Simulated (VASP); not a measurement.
The system is MgAl2C2 (nc).

```xyz
5
Lattice="3.3770 0.0000 0.0000 -1.6885 2.9246 0.0000 0.0000 0.0000 5.8170" Properties=species:S:1:pos:R:3 pbc="T T T"
Mg    0.0000    0.0000    0.0000
Al    0.0000    1.9497    2.1948
Al    1.6885    0.9749    3.6222
C     0.0000    1.9497    4.2732
C     1.6885    0.9749    1.5438
```

| Property | Result |
| --- | --- |
| Program | VASP 6.6.1 |
| Task | relaxation of cell and atoms |
| Functional | PBEsol |
| Potentials or basis | VASP PAW PBE potentials, release 64 (Mg, Al, C) |
| Cutoff | 600 eV |
| k mesh | 6 × 6 × 4 |
| Occupations | gaussian, width 0.1 eV |
| Spin | no spin polarisation |

At the start: pressure 0.5 GPa; volume 11.49 Å³/atom.

Problem. Where does the relaxation end?

Solution. Over 6 steps the energy falls by 97.9 meV/atom and the volume is 11.39 Å³/atom (-0.9 %); space group P-3m1 (No. 164, to 0.05 Å).

The path:
```
step  energy change (eV)  largest force (eV/Å)  pressure (GPa)  volume (Å³)
   1              0.0000                3.0578            0.48        57.45
   2             -0.4810                0.1285           -1.69        57.74
   3             -0.4813                0.1524           -1.71        57.74
   4             -0.4870                0.1678            0.96        56.72
   5             -0.4874                0.1643            0.34        56.94
   6             -0.4894                0.0495            0.08        56.95
```

Final structure:
```cif
data_structure
_symmetry_space_group_name_H-M 'P 1'
_symmetry_Int_Tables_number 1
_cell_length_a 3.3744
_cell_length_b 3.3744
_cell_length_c 5.7750
_cell_angle_alpha 90.000
_cell_angle_beta 90.000
_cell_angle_gamma 120.000
_cell_volume 56.95
loop_
_atom_site_label
_atom_site_type_symbol
_atom_site_fract_x
_atom_site_fract_y
_atom_site_fract_z
_atom_site_occupancy
Mg1 Mg 0.00000 0.00000 0.00000 1
Al1 Al 0.33333 0.66667 0.35030 1
Al2 Al 0.66667 0.33333 0.64970 1
C1 C 0.33333 0.66667 0.72998 1
C2 C 0.66667 0.33333 0.27002 1
```

Caveat: the PAW data sets were made with another functional, which shifts forces and pressure a little.

Timing: the PBEsol cell relaxation behind this (5 atoms in its input) took 28 s on one MPI rank of Intel Xeon 6975P-C (Granite Rapids). Launch command: `mpirun -np 1 vasp_std > vasp.out`. The host was shared, so the time is rough.
